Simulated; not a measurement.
Starting structure of a cell relaxation (symmetry kept):

```
CELL_PARAMETERS angstrom
0.00000 2.28309 2.28309
2.28309 0.00000 2.28309
2.28309 2.28309 0.00000
ATOMIC_POSITIONS crystal
Be 0.25000 0.25000 0.25000
Be 0.75000 0.75000 0.75000
B 0.00000 0.00000 0.00000
```

Computed with DFT PBE, scalar-relativistic, plane waves, PAW.

Cutoff 420 eV; k points 16×16×16 on the computed 3-atom cell (Γ-centred); Gaussian smearing, width 0.10 eV; no spin polarisation.

Problem. What does it relax to?

Solution. The volume increases by 0.01 Å³/atom to 7.95 Å³/atom, and the energy changes by under 0.1 meV/atom. Final structure:
```
Be B
1.0
     0.00000    2.28451    2.28451
     2.28451    0.00000    2.28451
     2.28451    2.28451    0.00000
Be B
2 1
Direct
  0.25000 0.25000 0.25000
  0.75000 0.75000 0.75000
  0.00000 0.00000 0.00000
```

Course of the relaxation (steps run on the plane waves of an earlier cell, and the basis is chosen afresh near the end, so energy and pressure can step there; trial steps that raised the energy were taken back; energies are free energies):

```json
{"step": "1", "P (GPa)": "0.27", "V (Å³/atom)": "7.93"}
{"step": "2", "P (GPa)": "0.13", "V (Å³/atom)": "7.94"}
{"step": "3", "P (GPa)": "0.00", "V (Å³/atom)": "7.95"}
{"step": "4", "P (GPa)": "0.00", "V (Å³/atom)": "7.95"}
```

A run of the PBE cell relaxation behind this (3 atoms in its input) took 12 s (wall time) on 2 threads of Intel Xeon at 2.5 GHz (Skylake/Cascade Lake), with a peak memory of 0.36 GiB. Launch command: `dft run input.yaml --threads 2 --pin off --max-ram 4096MiB --backend cpu --events-out ev --progress --plain --runs-dir out`. The host was shared, so the time is rough. The program was a development build.
